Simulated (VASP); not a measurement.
The system is CdAs2.

```
Cd As
1.0
    -4.01906    4.01906    2.36282
     4.01906   -4.01906    2.36282
     4.01906    4.01906   -2.36282
Cd As
2 4
Direct
  0.75000 0.25000 0.50000
  0.00000 0.00000 0.00000
  0.37500 0.56329 0.68829
  0.31329 0.12500 0.68829
  0.87500 0.68671 0.31171
  0.43671 0.62500 0.31171
```

The cell is a database's computed one.

| Item | Value |
| --- | --- |
| Program | VASP 6.6.1 |
| Task | relaxation of cell and atoms |
| Functional | PBEsol |
| Potentials or basis | VASP PAW PBE potentials, release 64 (Cd, As) |
| Cutoff | 520 eV |
| k mesh | 8 × 8 × 8 |
| Occupations | gaussian, width 0.02 eV |
| Spin | non-collinear spin, zero start, spin-orbit coupling |
| Starting moments | [[0.0, 0.0, 0.0], [0.0, 0.0, 0.0], [0.0, 0.0, 0.0], [0.0, 0.0, 0.0], [0.0, 0.0, 0.0], [0.0, 0.0, 0.0]] μB |

At the start: pressure -0.9 GPa; volume 25.44 Å³/atom.

Q: Where does the relaxation end?

A: Over 12 steps the energy falls by 3.6 meV/atom and the volume is 24.71 Å³/atom (-2.9 %); space group I4_122 (No. 98, to 0.05 Å); moment 0.00 μB per cell.

Step by step:
```csv
step,energy change (eV),largest force (eV/Å),pressure (GPa),volume (Å³)
1,0.0000,0.1470,-0.94,152.66
2,-0.0152,0.1886,0.10,149.40
3,-0.0156,0.1966,0.32,148.77
4,-0.0208,0.0178,0.00,148.59
5,-0.0208,0.0129,-0.01,148.59
6,-0.0212,0.0096,-0.02,148.55
7,-0.0216,0.0003,-0.06,148.44
8,-0.0216,0.0143,0.08,148.09
9,-0.0216,0.0068,0.01,148.28
10,-0.0216,0.0063,0.00,148.29
11,-0.0216,0.0065,0.00,148.29
12,-0.0216,0.0011,0.00,148.26
```

Final structure:
```yaml
crystal:
  lattice:
    - [-3.98317, 3.98317, 2.33610]
    - [3.98317, -3.98317, 2.33610]
    - [3.98317, 3.98317, -2.33610]
  atoms:
    - { symbol: Cd, position: [0.75000, 0.25000, 0.50000] }
    - { symbol: Cd, position: [0.00000, 0.00000, 0.00000] }
    - { symbol: As, position: [0.37500, 0.56653, 0.69153] }
    - { symbol: As, position: [0.31653, 0.12500, 0.69153] }
    - { symbol: As, position: [0.87500, 0.68347, 0.30847] }
    - { symbol: As, position: [0.43347, 0.62500, 0.30847] }
```

Caveat: the PAW data sets were made with another functional, which shifts forces and pressure a little.

The PBEsol cell relaxation with spin-orbit coupling behind this (6 atoms in its input) took 24 min of wall time on 8 MPI ranks of AMD EPYC 9R45 (Zen 5). Launch command: `mpirun -np 8 vasp_ncl > vasp.out`. The host was shared, so the time is rough.
